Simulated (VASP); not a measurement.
Input of a VASP 6.6.1 run:

Contents of INCAR:

```
PREC = Accurate ; ENCUT = 520
EDIFF = 1E-7 ; ISMEAR = -1
SIGMA = 0.05 ; LREAL = F
LASPH = T ; NELM = 80
ALGO = Normal ; ISIF = 2
LWAVE = F ; LCHARG = F
GGA = PE ; NBANDS = 18
```

KPOINTS

```
regular mesh
0
Gamma
  8 8 8
```

File POSCAR:

```
TiAu
1.0
    3.2540000000      0.0000000000      0.0000000000
    0.0000000000      3.2540000000      0.0000000000
    0.0000000000      0.0000000000      3.2540000000
Au Ti
1 1
Direct
    0.0042540000     -0.0137810000      0.0073940000
    0.5077300000      0.5028980000      0.5017560000
```

Potentials or basis: VASP PAW PBE potentials, release 64 (Au, Ti_sv).

The run is started by

```console
$ cat potpaw_PBE.64/Au/POTCAR potpaw_PBE.64/Ti_sv/POTCAR > POTCAR
$ mpirun -np 1 vasp_std > vasp.out
```

(1) Predict the pressure.

(2) Estimate the largest force.

## Answers

(1) 1.2 GPa.

(2) 0.161 eV/Å.

Run time: the PBE single point behind this (2 atoms in its input) needed 52 s on one MPI rank of Intel Xeon 6975P-C (Granite Rapids). The host was shared with other jobs, which can slow a run.
